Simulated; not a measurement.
## BaSbPt from a semilocal functional to hybrids

```cif
data_structure
_symmetry_space_group_name_H-M 'P-6m2'
_symmetry_Int_Tables_number 187
_cell_length_a 4.6327
_cell_length_b 4.6327
_cell_length_c 4.8481
_cell_angle_alpha 90.000
_cell_angle_beta 90.000
_cell_angle_gamma 120.000
_cell_volume 90.11
loop_
_atom_site_label
_atom_site_type_symbol
_atom_site_symmetry_multiplicity
_atom_site_Wyckoff_symbol
_atom_site_fract_x
_atom_site_fract_y
_atom_site_fract_z
_atom_site_occupancy
Ba1 Ba 1 a 0.00000 0.00000 0.00000 1
Pt1 Pt 1 d 0.33333 0.66667 0.50000 1
Sb1 Sb 1 f 0.66667 0.33333 0.50000 1
```

All runs: unnamed code, plane waves and PAW, scalar-relativistic (no spin–orbit coupling), 4×4×4 k-mesh, Gaussian smearing of 0.05 eV, no spin polarisation. Semilocal reference PBE: gap zero (metallic on this mesh), pressure 0.0 GPa. The hybrids carry no U.

Problem. What gap and pressure does PBE0-type hybrid with an exact-exchange fraction of 0.05 give at this geometry?

Solution. Gap zero (metallic on this mesh), pressure -0.3 GPa.

Problem. And the other functionals?

Solution. 
```json
{"functional": "r2SCAN50", "gap": "zero (metallic on this mesh)", "pressure (GPa)": "-2.5", "stress xx / yy / zz (GPa)": "-4.9 / -4.9 / 2.2", "cutoff (eV)": "500", "core-seconds": "200"}
{"functional": "PBE0-type hybrid with an exact-exchange fraction of 0.05", "gap": "zero (metallic on this mesh)", "pressure (GPa)": "-0.3", "stress xx / yy / zz (GPa)": "-1.0 / -1.0 / 1.2", "cutoff (eV)": "420", "core-seconds": "250"}
{"functional": "HSE06-type hybrid with an exact-exchange fraction of 0.2", "gap": "zero (metallic on this mesh)", "pressure (GPa)": "-1.0", "stress xx / yy / zz (GPa)": "-2.7 / -2.7 / 2.3", "cutoff (eV)": "420", "core-seconds": "92"}
{"functional": "PBE0-type hybrid with an exact-exchange fraction of 0.2", "gap": "zero (metallic on this mesh)", "pressure (GPa)": "-1.0", "stress xx / yy / zz (GPa)": "-2.8 / -2.8 / 2.5", "cutoff (eV)": "420", "core-seconds": "170"}
{"functional": "PBE0-type hybrid with an exact-exchange fraction of 0.15", "gap": "zero (metallic on this mesh)", "pressure (GPa)": "-0.7", "stress xx / yy / zz (GPa)": "-2.4 / -2.4 / 2.6", "cutoff (eV)": "420", "core-seconds": "170"}
{"functional": "LC-wPBE", "gap": "zero (metallic on this mesh)", "pressure (GPa)": "-2.9", "stress xx / yy / zz (GPa)": "-5.3 / -5.3 / 1.8", "cutoff (eV)": "420", "core-seconds": "240"}
```

On shared hosts the hybrid runs at the reference's cutoff took roughly 19 to 51 times the core time of the semilocal one on the same mesh, with some more bands.

Caveats: at least one run has a pressure over 8 GPa or diagonal stresses over 5 GPa apart; core times come from shared hosts and scatter; exact exchange suits metals badly: it thins the states at the Fermi level; filled bands differ between k-points; gaps are read on a coarse mesh; stress loosely converged; the mesh of this hybrid run is coarse for a metal; the structure was taken from the Materials Project database, whose cells are computed, and wasn't matched to a measured crystal.

The metallic result in every run follows from electron count: one formula unit per cell supplies an odd number of valence electrons, so without spin polarisation at least one band must stay partly filled. Agreement among the functionals is therefore no independent test of the metallicity.

The stresses tell more. In every listed run the cell tends to contract within the Pt–Sb plane and expand along c, so the small mean pressure hides a larger, partly cancelling anisotropy. Pt and Sb form a honeycomb sheet held by covalent Pt d–Sb p bonding, with Ba acting mainly as an electron donor between the sheets. The hybrids probably favour shorter bonds within the sheet while weakening the cohesion between sheets. In the PBE0-type series the in-plane tension grows with the exchange fraction, whereas the c-axis stress levels off, from 2.6 to 2.5 GPa at the last step. At a fraction of 0.2, screening the exchange hardly alters the stress, which suggests that its short-range part dominates the response. A changed c/a ratio is thus likelier than uniform compression on relaxation.

Hardware used for the timed runs behind this: 4 threads of Arm Neoverse V1. The machines were shared with other jobs. The program was a development build.
